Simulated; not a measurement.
Runs of the program on YN. It takes space group Fm-3m (No. 225, cubic). Conventional cell: a = 4.877 Å, b = 4.877 Å, c = 4.877 Å, α = 90.00°, β = 90.00°, γ = 90.00°. Y (site symmetry m-3m) has 6 N at 2.44 Å as nearest neighbours. Around N (site symmetry m-3m) lie 6 Y at 2.44 Å.

```tsv
task	level	cell	smearing	points for each segment of the path	gap on the mesh (eV)	pressure (GPa)	relaxed volume (Å³/atom)
relaxation of cell and atoms	RPBE+D3(BJ)	relaxed	fermi-dirac 0.05 eV	-	0.06	0.0	12.90
single point	PBE	as given	gaussian 0.016 eV	-	0.24	3.0	-
band structure	revPBE	as given	fermi-dirac 0.05 eV	14	(a)	5.3	-
single point	PBE	as given	gaussian 0.023 eV	-	0.24	3.0	-
single point	PBE	as given	gaussian 0.015 eV	-	0.24	3.0	-
relaxation of cell and atoms	PBEsol	relaxed	fermi-dirac 0.05 eV	-	(c)	0.0	14.32
relaxation of cell and atoms	RPBE+D4	relaxed	fermi-dirac 0.05 eV	-	0.28	0.0	(b)
single point	PBE	as given	gaussian 0.021 eV	-	0.24	3.0	-
```

Alike in all rows: potentials or basis built-in PAW; no spin polarisation; k mesh 9 × 9 × 9; cutoff (eV) 420.

Q: Estimate the missing entries.

A: (a) 0.27; (b) 14.42; (c) 0.14.

Caveats: odd divisions of the mesh miss points on the zone boundary, where band edges often lie, so the gap on the mesh can be too wide (some runs); the PAW data sets come from PBE, with cores solved anew for the run's functional, which leaves a small shift of forces and pressure (some runs); the plane-wave basis is chosen anew once the cell has moved, so the energies of steps on either side of that aren't comparable (some runs); the volume moved by -11 % from the deposited cell, more than functionals usually miss (some runs); the k mesh misses the band edges, so the gap on the mesh is wider than the one along the path (some runs).

A k mesh can miss the band edges, and the runs leave out spin-orbit coupling on Y.

Wall-clock times with 2 atoms in the input: PBE single point (4 runs), 0.46 to 0.47 s each; revPBE band structure, 1 s; RPBE+D4 cell relaxation, 2.3 s; PBEsol cell relaxation, 2.9 s; RPBE+D3(BJ) cell relaxation, 3.5 s. They ran on 2 threads of Arm Neoverse V2. Launch command: `dft run input.yaml --threads 2 --pin off --max-ram 5632MiB --backend cpu --events-out ev --progress --plain --runs-dir out`. This isn't a like-for-like benchmark. The hosts were shared, so the times are rough. The program was a development build.
